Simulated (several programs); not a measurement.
Many methods on one cell: PbIF (P4/nmm)

Measured values to be reproduced:
- volume: 26.33 Å³ an atom (293 K; Crystallography Open Database)

A 6-atom cell of PbIF from a published structure, relaxed with r2SCAN+rVV10 in the unnamed code, was computed with several methods. Space group P4/nmm (No. 129), tetragonal; conventional cell a = 4.211 Å, c = 8.893 Å, 26.29 Å³ an atom. Pb is surrounded by 4 F at 2.55 Å and 4 I at 3.36 Å; I is surrounded by 4 Pb at 3.36 Å; F is surrounded by 4 Pb at 2.55 Å. Computed at 0 K without zero-point motion; spin polarisation is off.

```
Pb I F
1.0
     4.21132    0.00000    0.00000
     0.00000    4.21132    0.00000
     0.00000    0.00000    8.89295
Pb I F
2 2 2
Direct
  0.50000 0.00000 0.16085
  0.00000 0.50000 0.83915
  0.50000 0.00000 0.66529
  0.00000 0.50000 0.33471
  0.00000 0.00000 0.00000
  0.50000 0.50000 0.00000
```

Gaps and times are for a single point on this cell; volume and bulk modulus come from each method's own relaxation or energy curve at fixed shape, which is too stiff where a cell has free coordinates or axes. Times are rough, from shared hosts (AMD EPYC 7R13 Processor; Arm Neoverse V2; NVIDIA H100 80GB HBM3), and each method has its own mesh and cell size. A double dagger marks a value from a curve with shape and coordinates held. A star marks a curve whose lowest point is an end point. PM6 (MOPAC), PM7 (MOPAC), GFN1-xTB (tblite), GFN2-xTB (tblite) treat a cluster of cells at its zone centre, which samples few k points: where these miss a band edge, the gap comes out too large for that reason alone. Gaps from k meshes are read at a limited set of points (mesh, symmetry points, PBE's band edges), so each method's own least gap may be somewhat smaller. xTB and the PM methods were fitted mostly to molecules, and can miss a solid's gap by electronvolts. Minimal bases can be far off for gaps. Times of the plane-wave rungs are withheld (a dash), since they come from other jobs, hosts and meshes; the meshes of hybrids and Hartree-Fock don't converge their gaps to the digits shown. Curves at held shape can't give the bulk modulus of a layered or molecular crystal, so none is listed. GLLB-SC's gap includes the derivative discontinuity. d marks a direct gap, i an indirect one (no mark: not told apart), a dash a value that wasn't computed or didn't pass its checks.

```
                          method              kind  gap (eV)  own volume (Å³/atom)  bulk modulus (GPa)  atoms computed  processor time
                      PBE-D3(BJ)         semilocal         –                 26.44                   –               6               –
                    r2SCAN+rVV10         semilocal         –                 26.29                   –               6               –
                          PBE-D4         semilocal         –                 26.41                   –               6               –
               GFN1-xTB (tblite)     tight binding      2.48                24.38‡                   –         cluster               –
               GFN2-xTB (tblite)     tight binding      4.83                27.77‡                   –         cluster               –
                     PM7 (MOPAC)    semi-empirical      7.48                     –                   –         cluster               –
                     PM6 (MOPAC)    semi-empirical      5.36                     –                   –         cluster               –
light PBE (260 eV, its own mesh)  light plane-wave    1.72 d                     –                   –               6           1.9 s
                             LDA         semilocal    1.61 d                     –                   –               6               –
                  PBE/SZV (CP2K)       small basis    1.67 d               28.71*‡                   –               6               –
                             PBE         semilocal    1.81 d                     –                   –               6               –
                         PBE+SOC         semilocal    1.46 d                     –                   –               6               –
                 PBE/DZVP (CP2K)       small basis    1.73 d                27.80‡                   –               6               –
                          r2SCAN         semilocal    2.18 d                     –                   –               6               –
                  GLLB-SC (GPAW)   model potential      3.36                     –                   –               6               –
                            PBE0            hybrid    3.28 d                     –                   –               6               –
                           HSE06            hybrid    2.62 d                     –                   –               6               –
                         r2SCANh            hybrid    2.70 d                     –                   –               6               –
                        DDH-PBE0            hybrid    2.79 d                     –                   –               6               –
```

Against HSE06 (2.62 eV) the nearest gap at the points sampled is that of r2SCANh (+0.09 eV) and the farthest that of PM7 (MOPAC) (+4.86 eV). HSE06 is only a yardstick of convenience, and nearness to it can be luck.

Comparison with experiment:
- Volume, measured 26.33 Å³ an atom: PBE-D3(BJ) +0.4 %, r2SCAN+rVV10 -0.2 %, PBE-D4 +0.3 %.
The calculations are for a static lattice; samples hold vibrations, temperature and, in optical gaps, excitons. A measured value is shown where most reports agree with it, and only for the quantities listed.

Only the rows marked +SOC include spin-orbit coupling.
